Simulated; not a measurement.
Bulk crystal (MgPd) after relaxation:

```cif
data_structure
_symmetry_space_group_name_H-M 'P 1'
_symmetry_Int_Tables_number 1
_cell_length_a 3.1861
_cell_length_b 3.1861
_cell_length_c 3.1861
_cell_angle_alpha 90.000
_cell_angle_beta 90.000
_cell_angle_gamma 90.000
_cell_volume 32.34
loop_
_atom_site_label
_atom_site_type_symbol
_atom_site_fract_x
_atom_site_fract_y
_atom_site_fract_z
_atom_site_occupancy
Mg1 Mg 0.00000 0.00000 0.00000 1
Pd1 Pd 0.50000 0.50000 0.50000 1
```

Miller indices refer to the conventional cell of Pm-3m (No. 221), a = 3.186 Å, b = 3.186 Å, c = 3.186 Å, α = 90.00°, β = 90.00°, γ = 90.00°.

Computed with DFT PBE, scalar-relativistic, plane waves, PAW. Cutoff 420 eV, Gaussian smearing of 0.10 eV, no spin polarisation. A dipole correction acts along the normal.

A relaxed slab with low-index faces, about a nanometre thick, has these properties:

For this slab, the surface energy (mean of both faces) is 1.06 J/m² and the work function is 4.09 eV.

Q: Which low-index plane was cut, and which atoms end it?

A: The (110) plane, with MgPd in the top plane and MgPd in the bottom one as cut, before relaxation. The planes from bottom to top: MgPd, MgPd, MgPd, MgPd, MgPd.

Time and hardware: 4 of the runs behind this (inputs of 2 to 10 atoms) needed 4.3 s to 4.7 min of wall time each, on 1 to 2 threads of Intel Xeon 6975P-C (Granite Rapids), where recorded. Some hosts were shared, so the times are rough. The program was a development build.
